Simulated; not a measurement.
Crystal: BeSe.

```
CELL_PARAMETERS angstrom
0.00000 2.53500 2.53500
2.53500 0.00000 2.53500
2.53500 2.53500 0.00000
ATOMIC_POSITIONS crystal
Se 0.75000 0.75000 0.75000
Be 0.00000 0.00000 0.00000
```

| Quantity | Value |
| --- | --- |
| Program | unnamed code |
| Task | relaxation of cell and atoms |
| Functional | B3LYP |
| Potentials or basis | built-in PAW |
| Cutoff | 420 eV (not typed: the program's choice for these potentials) |
| k mesh | 5 × 5 × 5 |
| Occupations | fermi-dirac, width 0.05 eV |
| Spin | no spin polarisation |

At the start: volume 16.29 Å³/atom.

Question: How do energy, volume and symmetry change on relaxing?

Answer: It ends after 5 steps and the volume is 17.61 Å³/atom (+8.1 %); space group F-43m (No. 216, to 0.05 Å).

Step by step:
| step | energy change (eV) | largest force (eV/Å) | volume (Å³) |
| --- | --- | --- | --- |
| 1 | 0.0000 | 0.0000 | 32.58 |
| 2 | -0.0498 | 0.0000 | 34.62 |
| 3 | -0.0522 | 0.0000 | 35.15 |
| 4 | -0.0522 | 0.0000 | 35.22 |
| 5 | -0.0527 | 0.0000 | 35.22 |

Final structure:
```yaml
crystal:
  lattice:
    - [0.00000, 2.60155, 2.60155]
    - [2.60155, 0.00000, 2.60155]
    - [2.60155, 2.60155, 0.00000]
  atoms:
    - { symbol: Se, position: [0.75000, 0.75000, 0.75000] }
    - { symbol: Be, position: [0.00000, 0.00000, 0.00000] }
```

Caveat: the k mesh is coarse (spacing up to 0.43 Å⁻¹), so the values aren't converged, least of all with exact exchange; the plane-wave basis is chosen anew once the cell has moved, so the energies of steps on either side of that aren't comparable; the PAW data sets come from PBE, with cores solved anew for the run's functional, which leaves a small shift of forces and pressure.

Run time: the B3LYP cell relaxation behind this (2 atoms in its input) needed 35 s on one NVIDIA H100 GPU, with 2 threads of AMD EPYC 7R13 (Zen 3). The host was shared, and the program was a development build.
